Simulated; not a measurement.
K₂SnH₂Cl₄O: do the settings matter for the field gradients?

Cell: a measured structure from the Crystallography Open Database (COD).

```cif
data_K2SnH2Cl4O
_symmetry_space_group_name_H-M 'Pnma'
_symmetry_Int_Tables_number 62
_cell_length_a 11.9233
_cell_length_b 9.0768
_cell_length_c 8.1737
_cell_angle_alpha 90.000
_cell_angle_beta 90.000
_cell_angle_gamma 90.000
loop_
_atom_site_label
_atom_site_type_symbol
_atom_site_symmetry_multiplicity
_atom_site_Wyckoff_symbol
_atom_site_fract_x
_atom_site_fract_y
_atom_site_fract_z
K K 8 d 0.8158 0.4825 0.3700
Sn Sn 4 c 0.0100 0.7500 0.9903
H13 H 4 c 0.0397 0.2500 0.4228
H17 H 4 c 0.9554 0.2500 0.5627
Cl21 Cl 4 c 0.8067 0.7500 0.1065
Cl25 Cl 8 d 0.0574 0.5531 0.2062
Cl33 Cl 4 c 0.7350 0.2500 0.1012
O O 4 c 0.9607 0.2500 0.4455
```

One atom of each set is listed.

Reference run. The numbers come from a DFT calculation (PBE, plane waves and PAW, scalar-relativistic, 420 eV cutoff, Γ-centred 2×3×3 k-points, Fermi–Dirac smearing 0.02 eV).

Task: The input is changed as follows: `scf.n_extra_bands`: not typed → 2. What happens to V_zz (10²¹ V/m²) and η?

Result: 

```csv
site,V_zz reference,η reference,V_zz changed,η changed
K,-1.32,0.29,-1.32,0.29
Sn,-11.37,0.08,-11.37,0.08
H13,4.35,0.11,4.35,0.11
H17,4.45,0.12,4.45,0.12
Cl21,7.98,0.13,7.98,0.13
Cl25,8.80,0.22,8.80,0.22
Cl33,3.53,0.25,3.53,0.25
O,-14.43,0.80,-14.43,0.80
```

All printed values agree. SCF iterations: 7 and 7.

On the reference run: The largest force is 1.1 eV/Å, so the atoms aren't at the calculated equilibrium and relaxing them would move these values. Without spin–orbit coupling (the program notes it for Sn) the gradients can shift by some per cent, and by up to a factor of two, as the program warns. The lattice is static: at room temperature water may turn and average the couplings of its hydrogen.

Of two timed runs behind this (inputs of 40 atoms), the shorter took 2.2 min of wall time and the longer 3 min, on one thread of Arm Neoverse V1. Launch command: `dft run input.yaml --threads 1 --pin off --max-ram 3072MiB --backend cpu --events-out ev --progress --plain --runs-dir out`. The hosts were shared, and the program was a development build.
